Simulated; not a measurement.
## RbLaS2: pressure against volume, fitted

```yaml
crystal:
  lattice:
    - [2.14800, 1.24015, 7.64333]
    - [-2.14800, 1.24015, 7.64333]
    - [0.00000, -2.48030, 7.64333]
  atoms:
    - { symbol: Rb, position: [0.00000, 0.00000, 0.00000] }
    - { symbol: La, position: [0.50000, 0.50000, 0.50000] }
    - { symbol: S, position: [0.23370, 0.23370, 0.23370] }
    - { symbol: S, position: [0.76630, 0.76630, 0.76630] }
```

Atoms are numbered in the order listed.

The conventional cell has a = 4.296 Å, b = 4.296 Å, c = 22.930 Å, α = 90.00°, β = 90.00°, γ = 120.00°. Rb (atom 1) is surrounded by 6 S at 3.37 Å. La (atom 2) is surrounded by 6 S at 2.92 Å. Around S (atom 3) lie 3 La at 2.92 Å.

The cell comes from COD entry 4030785, which wasn't checked; take it as a given geometry.

No spin–orbit coupling, which matters for the heavy atoms here.

The calculation used an electronic-structure code, DFT, LDA, all-electron LAPW, scalar-relativistic.

Sampling and basis: a Γ-centred 7×7×7 k mesh, Fermi–Dirac smearing of 0.01 eV, basis error target 0.5 meV/atom, no spin polarisation.

The cell is scaled evenly. Fractional coordinates are held (clamped ions).

| V (Å³/atom) | P (GPa) |
| --- | --- |
| 28.708 | 0.16 |
| 29.319 | -0.96 |
| 29.930 | -1.96 |
| 30.236 | -2.42 |
| 30.541 | -2.85 |
| 30.846 | -3.26 |
| 31.152 | -3.65 |
| 31.763 | -4.36 |

Task: Fit a third-order Birch–Murnaghan curve to the pressures.

Result: P = (3B0/2)(y^(7/2) − y^(5/2))[1 + (3/4)(B0′ − 4)(y − 1)] with y = (V0/V)^(2/3) fits within 0.01 GPa for V0 = 28.791 Å³/atom, B0 = 55.0 GPa and B0′ = 4.37.

Task: Predict the pressure at the withheld volume, 32.373 Å³/atom.

Result: There y = 0.9248, so the fit gives -4.99 GPa; the run gave -4.99 GPa.

Cost: 9 timed runs behind this (inputs of 4 atoms) needed 24 to 69 s of wall time each (median 35 s), on one thread of Arm Neoverse V1 or Intel Xeon 6975P-C (Granite Rapids). Launch command: `dft run input.yaml --threads 1 --pin off --max-ram 4096MiB --backend cpu --events-out ev --progress --plain --runs-dir out`. The hosts were shared, so the times are rough. The program was a development build.
